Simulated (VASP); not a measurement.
The system is ThS.

```
CELL_PARAMETERS angstrom
0.00000 2.84100 2.84100
2.84100 0.00000 2.84100
2.84100 2.84100 0.00000
ATOMIC_POSITIONS crystal
Th 0.00000 0.00000 0.00000
S 0.50000 0.50000 0.50000
```

```yaml
Program: VASP 6.6.1
Task: relaxation of cell and atoms
Functional: r2SCANh
Potentials_or_basis: VASP PAW PBE potentials, release 64 (Th, S)
Cutoff: 600 eV
k_mesh: 4 × 4 × 4
Occupations: gaussian, width 0.05 eV
Spin: no spin polarisation
```

At the start: pressure 2.0 GPa; volume 22.93 Å³/atom.

Q: How do energy, volume and symmetry change on relaxing?

A: Over 3 steps the energy falls by 2.3 meV/atom and the volume is 23.29 Å³/atom (+1.6 %); space group Fm-3m (No. 225, to 0.05 Å).

Step by step:
```tsv
step	energy change (eV)	largest force (eV/Å)	pressure (GPa)	volume (Å³)
1	0.0000	0.0000	2.04	45.86
2	0.0081	0.0000	-3.16	47.83
3	-0.0045	0.0000	-0.01	46.59
```

Final structure:
```
Th S
1.0
     0.00000    2.85588    2.85588
     2.85588    0.00000    2.85588
     2.85588    2.85588    0.00000
Th S
1 1
Direct
  0.00000 0.00000 0.00000
  0.50000 0.50000 0.50000
```

Caveat: the k mesh is coarse (spacing up to 0.48 Å⁻¹), so the values aren't converged, least of all with exact exchange; the PAW data sets were made with another functional, which shifts forces and pressure a little.

The r2SCANh cell relaxation behind this (2 atoms in its input) took 18 min (wall time) on one MPI rank of Intel Xeon Platinum 8259CL (Skylake/Cascade Lake). The command was `mpirun -np 1 vasp_std > vasp.out`. The host was shared, so the time is rough.
